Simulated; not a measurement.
# InGaN2 (P3m1): how far a G0W0 gap depends on its settings

How well converged is a G0W0 gap of InGaN2, database structure?

Code: an electronic-structure code. G0W0, plane waves. Spin-unpolarised throughout; all numbers are computed.

## (1) The system as given

The cell was relaxed beforehand with r2SCAN.

Space group P3m1 (No. 156), trigonal; a = 3.359 Å, c = 5.505 Å in the conventional setting, 13.45 Å³ an atom. Near In stand 4 N at 2.10–2.18 Å; near Ga stand 4 N at 1.92–2.03 Å; near N stand 1 Ga at 1.92 Å and 3 In at 2.10 Å; near N stand 3 Ga at 2.03 Å and 1 In at 2.18 Å.

The structure in full:

```cif
data_structure
_symmetry_space_group_name_H-M 'P3m1'
_symmetry_Int_Tables_number 156
_cell_length_a 3.3594
_cell_length_b 3.3594
_cell_length_c 5.5048
_cell_angle_alpha 90.000
_cell_angle_beta 90.000
_cell_angle_gamma 120.000
_cell_volume 53.80
loop_
_atom_site_label
_atom_site_type_symbol
_atom_site_symmetry_multiplicity
_atom_site_Wyckoff_symbol
_atom_site_fract_x
_atom_site_fract_y
_atom_site_fract_z
_atom_site_occupancy
In1 In 1 a 0.00000 0.00000 0.99763 1
Ga1 Ga 1 c 0.66667 0.33333 0.49548 1
N1 N 1 c 0.66667 0.33333 0.14620 1
N2 N 1 a 0.00000 0.00000 0.60229 1
```

## (2) 87 empty bands, 80 eV

The input, input.yaml:

```yaml
crystal:
  lattice:
    - [3.359385202, 0.0, 0.0]
    - [-1.679692601, 2.909312926, 0.0]
    - [0.0, 0.0, 5.5048224418]
  atoms:
    - { symbol: In, position: [0.0, 0.0, 0.9976331357] }
    - { symbol: Ga, position: [0.6666666667, 0.3333333333, 0.4954792137] }
    - { symbol: "N", position: [0.6666666667, 0.3333333333, 0.1462007802] }
    - { symbol: "N", position: [0.0, 0.0, 0.6022858705] }
kpoints:
  mp_grid: { grid: [6, 6, 2] }
hamiltonian:
  xc: r2scan
scf:
  occupations: { method: fixed }
gw:
  n_empty_bands: 87
  ecut_chi: 80
  qp_bands: [v2, c2]
  qp_kpoints: band_edges
  screening: { model: contour_deformation }
```

Command:

```
dft run input.yaml --threads 2 --pin off --max-ram 3686MiB --backend cpu --events-out ev --progress --plain --runs-dir out
```

The program printed (excerpt; [...] marks lines left out):

```text
Warning: RAYON_NUM_THREADS=2 ignored (pool sized by the plan → 2); use --threads N
[...]
Pseudopotentials: kind: paw
Pseudopotential: In, paw, valence charge 13, recommended cutoff 500 eV (meta_gga), In.paw
Pseudopotential: Ga, paw, valence charge 13, recommended cutoff 500 eV (meta_gga), Ga.paw
Pseudopotential: N, paw, valence charge 5, recommended cutoff 500 eV (meta_gga), N.paw
Functional definition: r2SCAN
[...]
Crystal: 4 atoms, lattice volume = 53.801 Å³
Basis set: ecut = 500 eV, 1365 PW (Γ), exchange–correlation on 100×100×180 points (64 copies of the dense FFT grid, shifted against one another)
Bands: 22, of which v1, the nominal top of the filled ones, is band 18 counted from 1 (17 counted from 0)
[...]
    11    20     14.8058    -8.7412    -4.2914   -13.3873  0.7441    15.1724    15.1605  root
    12    17      6.7570   -20.5556     3.7212   -16.7068  0.6951     6.6283     6.6295  root
    12    18      7.0625   -21.0759     3.7441   -17.1933  0.6963     6.9225     6.9239  root
    12    19     14.5329    -7.2903    -4.0845   -11.4994  0.7569    14.6586    14.6575  root
    12    20     16.3345   -10.3208    -4.9989   -16.0315  0.7008    17.1047    17.0464  root
    13    17      7.6428   -21.8762     3.6020   -18.2598  0.7076     7.6285     7.6285  root
    13    18      8.2141   -21.5464     3.5228   -18.0779  0.7069     8.2681     8.2684  root
    13    19     15.3858    -9.7465    -4.7678   -15.0431  0.7335    15.9517    15.9145  root
    13    20     15.4570    -8.0760    -4.4969   -12.8619  0.7426    15.7537    15.7460  root
```

Run time: 37 s. Hardware: 2 threads of Arm Neoverse V1, shared host; peak memory 0.47 GiB.

With 87 empty bands and 80 eV for the screening, the 6×6×2 mesh shows 0.67 eV for r2SCAN and 0.94 eV for the quasiparticles (+0.27 eV). The renormalisation factors Z of the two edge bands lie between 0.70 and 0.76.

## (3) 202 empty bands, 140 eV

Edit input.yaml of step 2 so:

```diff
@@ -17,4 +17,4 @@
 gw:
-  n_empty_bands: 87
-  ecut_chi: 80
+  n_empty_bands: 202
+  ecut_chi: 140
   qp_bands: [v2, c2]
```

Command:

```
dft run input.yaml --threads 2 --pin off --max-ram 3686MiB --backend cpu --events-out ev --progress --plain --runs-dir out
```

The program printed (excerpt; [...] marks lines left out):

```text
Warning: RAYON_NUM_THREADS=2 ignored (pool sized by the plan → 2); use --threads N
[...]
[... 5 set-up lines as earlier in the session ...]
[...]
Crystal: 4 atoms, lattice volume = 53.801 Å³
[...]
    12    19     14.5329    -7.2903    -4.2271   -11.4994  0.7566    14.5150    14.5150  root
    12    20     16.3345   -10.3208    -5.2575   -16.0315  0.6994    16.8119    16.7878  root
    13    17      7.6428   -21.8762     3.3345   -18.2598  0.7049     7.3542     7.3610  root
    13    18      8.2141   -21.5464     3.2375   -18.0779  0.7033     7.9789     7.9832  root
    13    19     15.3858    -9.7465    -4.9990   -15.0431  0.7320    15.6917    15.6833  root
    13    20     15.4570    -8.0760    -4.6636   -12.8619  0.7419    15.5804    15.5792  root
```

Run time: 2.3 min. Hardware: 2 threads of Arm Neoverse V1, shared host; peak memory 0.69 GiB.

On its 6×6×2 mesh the gap goes from 0.67 eV (r2SCAN) to 1.07 eV, a shift of +0.40 eV, with 202 empty bands and a screening cutoff of 140 eV. The renormalisation factors Z of the two edge bands lie between 0.69 and 0.76.

## (4) 371 empty bands, 210 eV

Edit input.yaml of step 3 so:

```diff
@@ -17,4 +17,4 @@
 gw:
-  n_empty_bands: 202
-  ecut_chi: 140
+  n_empty_bands: 371
+  ecut_chi: 210
   qp_bands: [v2, c2]
```

Command:

```
dft run input.yaml --threads 2 --pin off --max-ram 3686MiB --backend cpu --events-out ev --progress --plain --runs-dir out
```

The program printed:

```text
Warning: RAYON_NUM_THREADS=2 ignored (pool sized by the plan → 2); use --threads N
Engine: dft, aarch64-unknown-linux-gnu
[... 5 set-up lines as earlier in the session ...]
  parameter k0 = 0.174
  parameter k1 = 0.065
  parameter a1 = 4.9479
  exchange = r2scan_x(k0 = k0, k1 = k1, a1 = a1)
  correlation = r2scan_c
Crystal: 4 atoms, lattice volume = 53.801 Å³
Basis set: ecut = 500 eV, 1365 PW (Γ), exchange–correlation on 100×100×180 points (64 copies of the dense FFT grid, shifted against one another)
Bands: 22, of which v1, the nominal top of the filled ones, is band 18 counted from 1 (17 counted from 0)
Symmetry: 6 space group operations
Space group: P3m1 (ITA 156), of the structure as read, at distance tolerance 3.8e-5 Å
k-points: 14 of 72 (time reversal used)
Non-local potential: In, projectors of the file, l = 0: 2, l = 1: 2, l = 2: 2, l = 3: 2
Non-local potential: Ga, projectors of the file, l = 0: 2, l = 1: 2, l = 2: 3, l = 3: 1
Non-local potential: N, projectors of the file, l = 0: 2, l = 1: 2, l = 2: 1
PAW form: soft (Blöchl's): semilocal exchange-correlation on the pseudo side does not see the compensation charge
PAW frozen core: In, regenerated for the run's functional (the file was generated under x = pbe(κ = 0.804, μ = 0.2195149727645171), c = pbe(β = 0.06672455060314922))
PAW frozen core: Ga, regenerated for the run's functional (the file was generated under x = pbe(κ = 0.804, μ = 0.2195149727645171), c = pbe(β = 0.06672455060314922))
PAW frozen core: N, regenerated for the run's functional (the file was generated under x = pbe(κ = 0.804, μ = 0.2195149727645171), c = pbe(β = 0.06672455060314922))
PAW one-centre angular grid: In, 590 points (default); XC on 289 of its mesh's 2783 points in the sphere
PAW one-centre angular grid: Ga, 590 points (default); XC on 160 Gauss nodes
PAW one-centre angular grid: N, 302 points (default); XC on 160 Gauss nodes
Initial density: superposition of atomic densities (neutral atoms: chi_scale 0, normalization atom), corrected by the library's trained network
Initial wavefunctions: pseudopotential atomic-orbital guess
Functional: x = r2scan, c = r2scan; τ floored in thin density (d = 2e-4 eV/Å³)
SCF iter   1: F=—  HF=-10172.822003 eV  |F-HF|=—  |Δ(HF+E_count)|=         —  Δρ=1.09e-2  dr2=2.97e-2  dr2_τ=1.64e-1  ethr=1.77e-3  ⟨swp⟩=4.9  Hψ=1152  notcnv=0  defer=27
preconditioner: auto → Resta (q_TF=auto, 2.552 Å⁻¹)  ε∞=4.4  [insulator: Δε(μ)=0.671 eV  Ē_g=16.532 eV  n_scr=22 (ndim 8)  ℏωp=30.4 eV  f_vac=0.010  ε∞_Penn≈4.4]
SCF iter   2: F=—  HF=-10172.875099 eV  |F-HF|=—  |Δ(HF+E_count)|=   5.31e-2  Δρ=5.39e-3  dr2=9.92e-3  dr2_τ=3.64e-4  ethr=8.26e-5  ⟨swp⟩=3.0  Hψ=722  notcnv=0  defer=27
SCF iter   3: F=—  HF=-10172.874453 eV  |F-HF|=—  |Δ(HF+E_count)|=   6.46e-4  Δρ=2.89e-3  dr2=1.99e-3  dr2_τ=1.24e-4  ethr=2.75e-5  ⟨swp⟩=3.0  Hψ=572  notcnv=0  defer=28
SCF iter   4: F=—  HF=-10172.874518 eV  |F-HF|=—  |Δ(HF+E_count)|=   6.44e-5  Δρ=3.18e-4  dr2=4.29e-5  dr2_τ=8.49e-6  ethr=5.52e-6  ⟨swp⟩=3.0  Hψ=588  notcnv=0  defer=28
SCF iter   5: F=—  HF=-10172.874545 eV  |F-HF|=—  |Δ(HF+E_count)|=   2.72e-5  Δρ=1.08e-4  dr2=4.17e-6  dr2_τ=3.51e-7  ethr=1.19e-7  ⟨swp⟩=2.1  Hψ=433  notcnv=0  defer=14
SCF iter   6: F=—  HF=-10172.874549 eV  |F-HF|=—  |Δ(HF+E_count)|=   3.81e-6  Δρ=3.57e-5  dr2=7.30e-7  dr2_τ=8.67e-8  ethr=1.16e-8  ⟨swp⟩=2.0  Hψ=550  notcnv=0  defer=20
SCF iter   7: F=-10172.874548 eV  HF=-10172.874548 eV  |F-HF|=2.42e-9  |Δ(HF+E_count)|=   1.62e-7  Δρ=1.08e-5  dr2=5.35e-8  dr2_τ=6.14e-9  ethr=2.78e-10  ⟨swp⟩=4.6  Hψ=1333  notcnv=0
SCF 1 converged in 7 iterations: F = -10172.874548 eV  dr2 = 5.35e-8
NSCF: frozen V_eff on 14 k-points
G₀W₀ screening: q 1/14
G₀W₀ screening: q 2/14 (q-point 11)
G₀W₀ screening: q 3/14 (q-point 12)
G₀W₀ screening: q 4/14 (q-point 3)
G₀W₀ screening: q 5/14 (q-point 4)
G₀W₀ screening: q 6/14 (q-point 5)
G₀W₀ screening: q 7/14 (q-point 6)
G₀W₀ screening: q 8/14 (q-point 9)
G₀W₀ screening: q 9/14 (q-point 10)
G₀W₀ screening: q 10/14 (q-point 7)
G₀W₀ screening: q 11/14 (q-point 8)
G₀W₀ screening: q 12/14 (q-point 13)
G₀W₀ screening: q 13/14 (q-point 14)
G₀W₀ screening: q 14/14 (q-point 2)
G₀W₀ self-energy: k 1/11
G₀W₀ self-energy: k 2/11
G₀W₀ self-energy: k 3/11
G₀W₀ self-energy: k 4/11
G₀W₀ self-energy: k 5/11
G₀W₀ self-energy: k 6/11
G₀W₀ self-energy: k 7/11
G₀W₀ self-energy: k 8/11
G₀W₀ self-energy: k 9/11
G₀W₀ self-energy: k 10/11
G₀W₀ self-energy: k 11/11
SCF converged after 7 iterations
Free energy (F): -10172.874548 eV
Harris-Foulkes:  -10172.874548 eV  (|F-HF|=2.42e-9)
Internal energy: -10172.874548 eV  (E = F + TS)
E sigma→0 (E₀):  -10172.874548 eV
Fermi energy:    9.493461 eV
--- Per-component energies (eV) ---
  E_band       = -29.024572
  E_kinetic    = 620.622316
  E_local      = -3262.682758  (includes V_loc(G=0)·N_el)
  E_nonlocal   = 892.032223
  E_hartree    = 1412.304523
  E_xc         = -380.737310
  E_vxc        = -332.514560  (∫ρ·V_xc dr)
  E_paw        = -6454.544364  (= ΣΔE_a)
  E_vpaw       = -790.934396  (= ΣTr[D̂ρ^β])
  E_aug_tail   = -0.000001  (compensation charges beyond the density's cutoff)
  E_vtau       = 19.842057  (kinetic-family band-sum trace: ∫τ·v_τ [+ j·A + Jᵃ·Aᵃ] dr)
  E_ewald      = -3000.122525
  E_core_change = 0.253347  (= ΣΔE_core)
  E_smearing   = -0.000000  (= −TS)
  E_closure    = 0.000000  (closes the sum)
  Σ components = -10172.874548   (vs F -10172.874548, Δ=0.00e0)
--- Band table (eV; the first three rows and the last of 14) ---
  k-point 0: bands = ["-6.6468", "-6.2553", "-4.6411", "-4.6411", "-4.6146", "-4.4831", "-4.4831", "-4.3642", "-4.3642", "-3.9677", "-3.9677", "-2.7739", "2.8237", "8.2531", "8.2531", "9.1824", "9.4935", "9.4935", "10.1611", "13.2982", "17.6184", "19.2237"]
  k-point 1: bands = ["-6.5010", "-6.2088", "-4.6401", "-4.6401", "-4.5063", "-4.5063", "-4.3388", "-4.3388", "-4.1989", "-3.9728", "-3.9728", "-3.9166", "5.3497", "5.8430", "8.4985", "8.4985", "9.2262", "9.2262", "12.4930", "13.1161", "16.6800", "18.7695"]
  k-point 2: bands = ["-6.5359", "-6.2258", "-4.6112", "-4.6060", "-4.5364", "-4.4718", "-4.4685", "-4.2887", "-4.2665", "-4.0155", "-3.9693", "-2.5733", "3.1638", "6.6426", "7.7875", "7.8202", "9.0409", "9.2724", "11.7996", "14.4472", "17.3318", "18.0924"]
  k-point 13: bands = ["-6.4427", "-5.9755", "-4.5500", "-4.5421", "-4.5117", "-4.4549", "-4.2507", "-4.1457", "-4.0696", "-4.0325", "-2.7687", "-1.9237", "3.3676", "4.1250", "5.3630", "5.9476", "7.6428", "8.2141", "15.3858", "15.4570", "15.8199", "17.1565"]
--- G₀W₀: contour deformation, 8 samples at zero and on the imaginary axis and 1 off it, 72 q-points, 371 empty bands' worth ---
  eigenvalues of the whole cell's RPA ε∞ on this k-mesh (on a slab, of 1 + 4πα/V) = 13.4653, 21.6745, 21.6745; static W/v taken at q = 0 is 0.058255
  gw.qp_kpoints: band_edges: 11 of 14 stored k-points solved, in 1 pass; an edge of the gap read off the rows below is read off those points alone
    valence top: of the k-points left out ik 8 came nearest to being solved in a further pass, in band 18 (counted from 1, as in the quasiparticle table): it holds the edge there only if its correction is more favourable than any solved in that band by at least 0.868 eV; those differ by 0.164 eV
    conduction bottom: of the k-points left out ik 8 came nearest to being solved in a further pass, in band 19 (counted from 1, as in the quasiparticle table): it holds the edge there only if its correction is more favourable than any solved in that band by at least 2.854 eV; those differ by 0.328 eV
    ik  band        ε_KS         Σx   Σc(E_QP)       V_xc       Z   E_QP_lin       E_QP  E_QP is
     0    17      9.4935   -22.9850     2.7107   -19.9545  0.7109     9.1649     9.1736  root
     0    18      9.4935   -22.9850     2.7107   -19.9545  0.7109     9.1649     9.1736  root
     0    19     10.1611   -11.1516    -3.5814   -14.8370  0.7469    10.2658    10.2651  root
     0    20     13.2982    -9.6804    -4.5619   -14.3785  0.7497    13.4357    13.4344  root
     1    17      9.2262   -22.7548     2.8901   -19.5115  0.7096     8.8619     8.8730  root
     1    18      9.2262   -22.7548     2.8901   -19.5115  0.7096     8.8619     8.8730  root
     1    19     12.4930   -10.7900    -4.1696   -15.1660  0.7379    12.7026    12.6994  root
     1    20     13.1161   -10.9740    -4.2861   -15.4848  0.7361    13.3445    13.3407  root
     2    17      9.0409   -22.7722     2.8638   -19.5436  0.7087     8.6640     8.6761  root
     2    18      9.2724   -22.8509     2.8018   -19.7094  0.7099     8.9226     8.9326  root
     2    19     11.7996   -12.0910    -3.5823   -15.8498  0.7323    11.9784    11.9762  root
     2    20     14.4472    -9.9931    -4.8049   -15.0098  0.7370    14.6625    14.6589  root
     3    17      8.2466   -21.7046     3.0593   -18.2200  0.7033     7.8026     7.8212  root
     3    18      8.9019   -22.4944     2.9778   -19.1391  0.7080     8.5109     8.5244  root
     3    19     13.1968   -10.8635    -4.3100   -15.4260  0.7269    13.4543    13.4492  root
     3    20     14.0393   -10.8569    -4.5812   -15.6872  0.7304    14.2934    14.2884  root
     4    17      8.1905   -21.7465     2.9946   -18.3332  0.7054     7.7540     7.7719  root
     4    18      8.8054   -22.4783     2.9663   -19.1379  0.7073     8.4182     8.4313  root
     4    19     13.3383   -10.3496    -4.3915   -14.9452  0.7309    13.5457    13.5424  root
     4    20     14.9851    -8.8204    -4.7698   -13.7051  0.7460    15.1010    15.1000  root
     5    17      7.6878   -21.0448     3.1506   -17.4571  0.7000     7.2307     7.2508  root
     5    18      8.2701   -21.9254     3.1449   -18.3671  0.7037     7.8396     7.8567  root
     5    19     13.3114    -9.4964    -4.3738   -14.0019  0.7418    13.4442    13.4430  root
     5    20     14.3234    -8.6229    -4.5181   -13.2060  0.7464    14.3886    14.3883  root
     6    17      7.3364   -20.7639     3.1432   -17.1500  0.7007     6.8412     6.8657  root
     6    18      8.5702   -22.2525     3.0324   -18.8330  0.7060     8.1690     8.1830  root
     6    19     13.9797    -9.0735    -4.5677   -13.7807  0.7443    14.1206    14.1192  root
     6    20     14.9339    -8.9400    -4.6895   -13.6851  0.7468    14.9897    14.9896  root
     7    17      7.8359   -21.3256     3.1354   -17.7763  0.7006     7.4049     7.4220  root
     7    18      7.9629   -21.6169     3.2215   -17.9697  0.7017     7.5187     7.5372  root
     7    19     13.2510    -8.5441    -4.3938   -12.9896  0.7532    13.3029    13.3027  root
     7    20     13.7535    -8.6578    -4.3351   -12.9972  0.7532    13.7577    13.7577  root
    11    17      7.5280   -21.7616     3.1962   -18.1265  0.7027     7.0690     7.0891  root
    11    18      8.0564   -21.3438     3.1051   -17.8385  0.7014     7.6408     7.6562  root
    11    19     14.0169    -9.4149    -4.5304   -14.0656  0.7397    14.1382    14.1372  root
    11    20     14.8058    -8.7412    -4.5855   -13.3873  0.7423    14.8666    14.8664  root
    12    17      6.7570   -20.5556     3.3838   -16.7068  0.6907     6.2681     6.2921  root
    12    18      7.0625   -21.0759     3.3985   -17.1933  0.6920     6.5505     6.5783  root
    12    19     14.5329    -7.2903    -4.2842   -11.4994  0.7562    14.4582    14.4578  root
    12    20     16.3345   -10.3208    -5.4221   -16.0315  0.6980    16.6313    16.6232  root
    13    17      7.6428   -21.8762     3.1895   -18.2598  0.7030     7.1978     7.2159  root
    13    18      8.2141   -21.5464     3.0873   -18.0779  0.7017     7.8192     7.8329  root
    13    19     15.3858    -9.7465    -5.1120   -15.0431  0.7308    15.5733    15.5703  root
    13    20     15.4570    -8.0760    -4.7645   -12.8619  0.7412    15.4784    15.4784  root
```

It took 9.6 min on 2 threads of Arm Neoverse V1, shared host; peak memory 1 GiB.

On its 6×6×2 mesh the gap goes from 0.67 eV (r2SCAN) to 1.09 eV, a shift of +0.42 eV, with 371 empty bands and a screening cutoff of 210 eV. The renormalisation factors Z of the two edge bands lie between 0.69 and 0.76.

[end of part 1 of 3]
